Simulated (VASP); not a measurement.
BeNi, 2 atoms in the cell. The structure is cubic, space group Pm-3m (No. 221). Conventional cell: a = 2.587 Å, b = 2.587 Å, c = 2.587 Å, α = 90.00°, β = 90.00°, γ = 90.00°. Around Ni (site symmetry m-3m) lie 8 Be at 2.24 Å. Around Be (site symmetry m-3m) lie 8 Ni at 2.24 Å. The cell comes from a database or a generator and needn't be the stable form of this composition.

```yaml
Program: VASP 6.6.1
Task: single point
Functional: r2SCAN
Potentials_or_basis: VASP PAW PBE potentials, release 64 (Ni, Be)
Cutoff: 900 eV
k_mesh: 11 × 11 × 11
Occupations: methfessel-paxton, width 0.05 eV
Spin: collinear spin, ferromagnetic start
Starting_moments: "[1.0, 0.0] μB"
Further_INCAR_settings: ADDGRID = False; ALGO = Normal; EDIFF = 1e-08; NBANDS = 17
```

Potentials or basis: VASP PAW PBE potentials, release 64 (Ni, Be).

Command:

```bash
$ cat potpaw_PBE.64/Ni/POTCAR potpaw_PBE.64/Be/POTCAR > POTCAR
$ mpirun -np 1 vasp_std > vasp.out
```

Hardware: 1 thread of Intel(R) Xeon(R) 6975P-C (Granite Rapids) (shared host).

**Question.** Estimate the wall time of this run.

**Answer.** Wall time 3.4 min on 1 thread of Intel(R) Xeon(R) 6975P-C (Granite Rapids), on a shared host, peak memory 0.22 GiB. Counts: scf iterations 18, k points 56.
